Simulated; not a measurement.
# Bi: the effect of functional

Bi:

```
CELL_PARAMETERS angstrom
3.51170 -3.15332 0.00000
3.51170 3.15332 0.00000
-1.26858 0.00000 3.13417
ATOMIC_POSITIONS crystal
Bi 0.75306 0.75306 0.85738
Bi 0.24694 0.24694 0.14262
```

This isn't the form of Bi at room conditions, which is rhombohedral.

The cell isn't the ideal one: volume scaled by 1.02.

Alike in all runs:

| Quantity | Value |
| --- | --- |
| Program | unnamed code |
| Task | single point |
| Potentials or basis | all-electron LAPW, scalar-relativistic |
| Cutoff | 187 eV (chosen from the basis error) |
| Basis error allowed | 0.001 eV/atom |
| k mesh | 6 × 6 × 9 |
| Occupations | fermi-dirac, width 0.05 eV |
| Spin | no spin polarisation |

| functional | pressure (GPa) | largest force (eV/Å) |
| --- | --- | --- |
| LDA | -4.4 | 0.12 |
| PBEsol | -3.3 | 0.09 |
| r2SCAN | ? | ? |

Q: What does the run with functional r2SCAN give?

A: Pressure -1.7 GPa; largest force 0.17 eV/Å.

Cost: 3 timed runs behind this (inputs of 2 atoms) took 38 to 65 s of wall time each, on one thread of Arm Neoverse N1 or Arm Neoverse V1. The hosts were shared with other jobs. The program was a development build.
